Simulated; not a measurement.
Crystal: ScF3.

```
CELL_PARAMETERS angstrom
4.01245 0.00000 0.00000
0.00000 4.01245 0.00000
0.00000 0.00000 4.01245
ATOMIC_POSITIONS crystal
Sc 0.00000 0.00000 0.00000
F 0.00000 0.00000 0.50000
F 0.00000 0.50000 0.00000
F 0.50000 0.00000 0.00000
```

Base run:

* Program: an electronic-structure code
* Functional: PBEsol
* Potentials or basis: all-electron LAPW, scalar-relativistic
* Cutoff: 355 eV
* Density cutoff: 1421 eV
* Basis error allowed: 0.002 eV/atom
* k mesh: 7 × 7 × 7
* Occupations: fermi-dirac, width 0.05 eV
* Spin: no spin polarisation

Its results: band gap on the k mesh 6.32 eV, indirect (least direct gap 6.82 eV); pressure 0.6 GPa.

After a change of settings the same cell gave: band gap on the k mesh 6.24 eV, indirect (least direct gap 6.75 eV); pressure -2.9 GPa. Which change was it?
A. hubbard terms from none to Sc d U = 8 eV
B. potentials or basis from all-electron LAPW, scalar-relativistic to all-electron LAPW, non-relativistic
C. potentials or basis from all-electron LAPW, scalar-relativistic to all-electron LAPW, inner shells corrected to Dirac's equation
D. functional from PBEsol to LDA

D.

LDA binds more tightly than PBEsol, so the same cell stands under less pressure.

Not every run made on this cell is shown here.

Timing: 11 timed runs behind this (inputs of 4 atoms) needed 7 to 22 s of wall time each (median 20 s), on 2 threads of various Arm Neoverse and Intel Xeon processors. For example: LDA band structure, 12 s; PBEsol single point, 13 s; PBEsol band structure (4 runs), 7 to 22 s each. This isn't a like-for-like benchmark. The hosts were shared, and the program was a development build.
